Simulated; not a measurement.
NbRu under changes of volume

One of the cells (16.139 Å³/atom); the others are scaled copies at fixed shape and fractional positions:

```
CELL_PARAMETERS angstrom
3.18400 0.00000 0.00000
0.00000 3.18400 0.00000
0.00000 0.00000 3.18400
ATOMIC_POSITIONS crystal
Ru 0.50000 0.50000 0.50000
Nb 0.00000 0.00000 0.00000
```

* Program: an electronic-structure code
* Functional: r2SCAN
* Potentials or basis: all-electron LAPW, scalar-relativistic
* Cutoff: 247 eV (chosen from the basis error)
* Basis error allowed: 0.001 eV/atom
* k mesh: 8 × 8 × 8
* Occupations: fermi-dirac, width 0.05 eV
* Spin: no spin polarisation

```csv
volume (Å³/atom),energy over the lowest point (meV/atom),pressure (GPa)
15.171,19.16,10.5
15.494,4.02,4.7
15.817,0.00,-0.5
16.139,6.01,-5.2
16.462,?,?
16.785,44.15,-13.3
17.108,74.56,-16.7
```

Task: What does the run at 16.462 Å³/atom give?

Result: Energy over the lowest point 21.03 meV/atom; pressure -9.5 GPa.

Worked out: A Birch-Murnaghan fit of order 3 (a polynomial in V^(-2/3)) to the other rows has its minimum at 15.78 Å³/atom with B0 = V·E''(V) = 246 GPa and B' = 4.2. It gives 21.02 meV/atom at 16.462 Å³/atom, against the run's 21.03, and -dE/dV = -9.5 GPa, against -9.5.

Energies are extrapolated to zero smearing.

Time and hardware: 7 timed runs behind this (r2SCAN single point; inputs of 2 atoms) needed 37 to 40 s of wall time each (median 38 s), on one thread of Intel Xeon at 2.5 GHz (Skylake/Cascade Lake). The hosts were shared, so the times are rough. The program was a development build.
